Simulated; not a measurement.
All-electron card of SnP

```
CELL_PARAMETERS angstrom
-1.91550 1.91550 2.98150
1.91550 -1.91550 2.98150
1.91550 1.91550 -2.98150
ATOMIC_POSITIONS crystal
Sn 0.00000 0.00000 0.00000
P 0.42800 0.42800 0.00000
```

Atom numbers follow the list: Sn1, P2.

The cell is COD entry 4343767, as deposited and not checked against the literature; nothing was relaxed.

No spin–orbit coupling, which matters for the heavy atoms here.

Methods: DFT, PBE, all-electron LAPW, scalar-relativistic; DFT, PBE, PAW with the program's default frozen-core files, scalar-relativistic.

For LAPW: a Γ-centred 13×13×13 k mesh, Fermi–Dirac smearing of 0.05 eV, basis error target 0.5 meV/atom, no spin polarisation. PAW takes a cutoff of 420 eV at this cell. The runs share mesh, smearing and spin set-up. Values come from LAPW unless marked.

| Property | Result |
| --- | --- |
| Largest force | 0.407 eV/Å on Sn1 |
| Band gap | none: with an odd electron count and no spin polarisation the bands can't all be full, a metal in this set-up (spin order or a larger cell could open a gap) |
| Pressure at this cell | 32.0 kbar |
| Stress xx, yy, zz (compression positive) | 2.12, 2.12, 5.37 GPa |
| Density of states at the Fermi level (0.2 eV bin) | 0.53 states/eV per cell |
| Volume per atom | 147.6 bohr³ |

(1) Bader charges (from the PAW run): what does the calculation give?

(2) Predict this quantity. Löwdin charges (with 0.07 e of the cell spilling out of the atomic basis, so their sizes and signs hang on that basis).

Answers

(1) Sn1 +0.85, P2 -0.85 e.

(2) Sn1 0.33, P2 -0.27 e.

Cost: of two timed runs behind this (inputs of 2 atoms), the shorter took 29 s of wall time and the longer 76 s, on one thread of Arm Neoverse V2. Launch command: `dft run input.yaml --threads 1 --pin off --max-ram 2048MiB --backend cpu --events-out ev --progress --plain --runs-dir out`. The hosts were shared, so the times are rough. The program was a development build.
